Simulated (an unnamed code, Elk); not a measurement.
LaHg: Kohn–Sham core eigenvalues

```xyz
2
Lattice="3.8370 0.0000 0.0000 0.0000 3.8370 0.0000 0.0000 0.0000 3.8370" Properties=species:S:1:pos:R:3 pbc="T T T"
La    1.9185    1.9185    1.9185
Hg    0.0000    0.0000    0.0000
```

Atom numbers follow the list: La1, Hg2.

The cell is COD entry 1523850, as deposited and not checked against the literature; nothing was relaxed.

Computed with Elk 11.2.3 with local patches, DFT, PBE, all-electron APW+lo, Dirac cores, scalar-relativistic bands.

Sampling and basis: a Γ-centred 9×9×9 k mesh, Fermi–Dirac smearing of 0.0272 eV, R·Kmax = 8 on the mean sphere radius, lmax = 10, no spin polarisation; local orbitals for empty d or f shells were added to the species files; the unnamed code's LAPW agrees with Elk's plain run of this crystal in finding no gap (where the two part, Elk's levels and gaps are left out).

Levels are Kohn–Sham eigenvalues in eV below the Fermi level. Cores are solved by the Dirac equation on point nuclei, without Breit or QED terms; the bands are scalar-relativistic. These are initial-state values: measured binding energies are usually larger (except deep s levels of the heaviest atoms), while splittings and shifts carry over better.

La1 (sphere radius 2.80 bohr, 54.58 e inside): 1s 38713.8, 2s 6155.0, 2p1/2 5804.2, 2p3/2 5391.0, 3s 1311.43, 3p1/2 1163.59, 3p3/2 1083.07, 3d3/2 824.26, 3d5/2 807.03, 4s 259.77, 4p1/2 205.39, 4p3/2 188.27, 4d3/2 99.16, 4d5/2 96.20
Hg2 (sphere radius 2.80 bohr, 79.09 e inside): 1s 83047.3, 2s 14704.7, 2p1/2 14105.7, 2p3/2 12157.5, 3s 3487.5, 3p1/2 3218.3, 3p3/2 2786.7, 3d3/2 2342.2, 3d5/2 2249.8, 4s 765.10, 4p1/2 649.76, 4p3/2 545.55, 4d3/2 357.37, 4d5/2 337.94, 4f5/2 95.78, 4f7/2 91.59, 5s 115.45

Q: What are the spin–orbit splittings of the core shells of Hg2?

A: 2p 1948.2 eV, 3p 431.6 eV, 3d 92.4 eV, 4p 104.2 eV, 4d 19.4 eV, 4f 4.2 eV.

Wall time with 2 atoms in the input: unnamed code, 15 s on one thread of Intel Xeon 6975P-C (Granite Rapids). Time covers all that its run computed. The hosts were shared, and the unnamed code was a development build.
